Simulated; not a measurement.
# LaMg: a sweep of the sphere radii

How much do the results for LaMg depend on the sphere radii?

Computed with an electronic-structure code (DFT, PBE, all-electron LAPW, scalar-relativistic, unless a step's input says otherwise).

1 further run of the same task is left out (it didn't finish).

## Step 1: The system as given

Symmetry: Pm-3m, No. 221, cubic system. Conventional cell: a = 3.965 Å, b = 3.965 Å, c = 3.965 Å, α = 90.00°, β = 90.00°, γ = 90.00°. La (site symmetry m-3m) is surrounded by 8 Mg at 3.43 Å. Mg (site symmetry m-3m) has 8 La at 3.43 Å as nearest neighbours.

Structure file:

```
La Mg
1.0
     3.96500    0.00000    0.00000
     0.00000    3.96500    0.00000
     0.00000    0.00000    3.96500
La Mg
1 1
Cartesian
  1.9825 1.9825 1.9825
  0.0000 0.0000 0.0000
```

The cell comes from a crystallographic database entry that wasn't checked; take it as a given geometry, which may be far from equilibrium.

Atoms are numbered in the order of the input: La1, Mg2.

## Step 2: With all sphere radii typed as 1.03 Å

input.yaml reads:

```yaml
crystal:
  lattice:
    - [3.965, 0.0, 0.0]
    - [0.0, 3.965, 0.0]
    - [0.0, 0.0, 3.965]
  atoms:
    - { symbol: La, position: [0.5, 0.5, 0.5] }
    - { symbol: Mg, position: [0.0, 0.0, 0.0] }
kpoints:
  mp_grid: { grid: [8, 8, 8] }
scf:
  occupations: { method: fermi_dirac, width: 0.03 }
hamiltonian:
  xc: pbe
  pseudopotentials:
    kind: all_electron
    lapw: { basis_error: 0.0005, muffin_tin_radii: { La: 1.03, Mg: 1.03 } }
output:
  forces: true
  stress: true
  eigenvalues: true
```

## Step 3: With all sphere radii typed as 1.236 Å

input.yaml, as its differences from that of step 2:

```diff
@@ -16,3 +16,3 @@
     kind: all_electron
-    lapw: { basis_error: 0.0005, muffin_tin_radii: { La: 1.03, Mg: 1.03 } }
+    lapw: { basis_error: 0.0005, muffin_tin_radii: { La: 1.236, Mg: 1.236 } }
 output:
```

## Step 4: With all sphere radii typed as 1.442 Å

input.yaml, as its differences from that of step 3:

```diff
@@ -16,3 +16,3 @@
     kind: all_electron
-    lapw: { basis_error: 0.0005, muffin_tin_radii: { La: 1.236, Mg: 1.236 } }
+    lapw: { basis_error: 0.0005, muffin_tin_radii: { La: 1.442, Mg: 1.442 } }
 output:
```

(Steps that only read results are left out.)

What does the calculation give? Wanted: pressure, in all runs.

The runs gave:

| quantity | value |
| --- | --- |
| largest change of energy from «all sphere radii typed as 1.03 Å» (zero smearing) | 0.0 meV/atom (all sphere radii typed as 1.236 Å) |
| pressure, in all runs (LAPW) | 0.09 GPa |

Across the runs the energy spans 0.0 meV/atom. A complete basis would give the same answer for any radius, so the spread shows part of the basis error. The pressure spans under 0.01 GPa (LAPW). Spin-orbit coupling is left out, though the cell holds La; in elements this heavy it can shift bands and gaps by tenths of an eV.

Run times: 3 timed runs behind this (inputs of 2 atoms) needed 6.2 to 22 s of wall time each, on one thread (processor not recorded). The program was a development build.
